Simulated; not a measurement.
YbP:

```
CELL_PARAMETERS angstrom
0.00000 2.77575 2.77575
2.77575 0.00000 2.77575
2.77575 2.77575 0.00000
ATOMIC_POSITIONS crystal
Yb 0.50000 0.50000 0.50000
P 0.00000 0.00000 0.00000
```

Program: an electronic-structure code. Alike in all runs: task band structure; potentials or basis all-electron LAPW, scalar-relativistic; spin collinear, ferromagnetic start; cell as given; k mesh 8 × 8 × 8; cutoff (eV) 241; smearing fermi-dirac 0.05 eV; basis error allowed 0.001 eV/atom.

Order these runs on this cell by their pressure, lowest first.
A. level PBEsol
B. level r2SCAN
C. level LDA

C (-3.9 GPa), A (-1.3 GPa), B (2.2 GPa).

Caveats: an open f shell can end in a state above the lowest; the starting moments weren't kept (some runs).

Time and hardware: 3 timed runs behind this (inputs of 2 atoms) took 36 to 67 s of wall time each, on 2 threads of Arm Neoverse V1. The hosts were shared, so the times are rough. The program was a development build.
